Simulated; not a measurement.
# GdAg2 under changes of volume

One of the cells (21.837 Å³/atom); the others are scaled copies at fixed shape and fractional positions:

```
Gd Ag
1.0
    -1.87150    1.87150    4.67600
     1.87150   -1.87150    4.67600
     1.87150    1.87150   -4.67600
Gd Ag
1 2
Direct
  0.00000 0.00000 0.00000
  0.67300 0.67300 0.00000
  0.32700 0.32700 0.00000
```

- Program: an electronic-structure code
- Functional: PBE
- Potentials or basis: built-in PAW
- Cutoff: 420 eV (not typed: the program's choice for these potentials)
- k mesh: 10 × 10 × 10
- Occupations: fermi-dirac, width 0.05 eV
- Spin: collinear spin, ferromagnetic start
- Starting moments: [7.0, 0.0, 0.0] μB

| volume (Å³/atom) | energy over the lowest point (meV/atom) | pressure (GPa) | largest force (eV/Å) |
| --- | --- | --- | --- |
| 20.527 | ? | ? | ? |
| 20.964 | 20.84 | 5.2 | 0.029 |
| 21.400 | 9.31 | 3.4 | 0.033 |
| 21.837 | 2.54 | 1.7 | 0.036 |
| 22.274 | 0.00 | 0.3 | 0.040 |
| 22.710 | 1.20 | -1.0 | 0.044 |
| 23.147 | 5.73 | -2.2 | 0.048 |

**Question.** What does the run at 20.527 Å³/atom give?

**Answer.** Energy over the lowest point 37.73 meV/atom; pressure 7.3 GPa; largest force 0.027 eV/Å.

Worked out: A Birch-Murnaghan fit of order 3 (a polynomial in V^(-2/3)) to the other rows has its minimum at 22.34 Å³/atom with B0 = V·E''(V) = 69 GPa and B' = 5.2 at fixed shape and positions, which overstates the stiffness. It gives 37.79 meV/atom at 20.527 Å³/atom, against the run's 37.73, and -dE/dV = 7.3 GPa, against 7.3.

Energies are extrapolated to zero smearing.

Caveats: without U or exact exchange the f levels are misplaced, which can shift volumes.

Cost: 7 timed runs behind this (PBE single point; inputs of 3 atoms) took 15 to 23 s of wall time each (median 16 s), on 2 threads of Arm Neoverse V2. Launch command: `dft run input.yaml --threads 2 --pin off --max-ram 5120MiB --backend cpu --events-out ev --progress --plain --runs-dir out`. The hosts were shared, so the times are rough. The program was a development build.
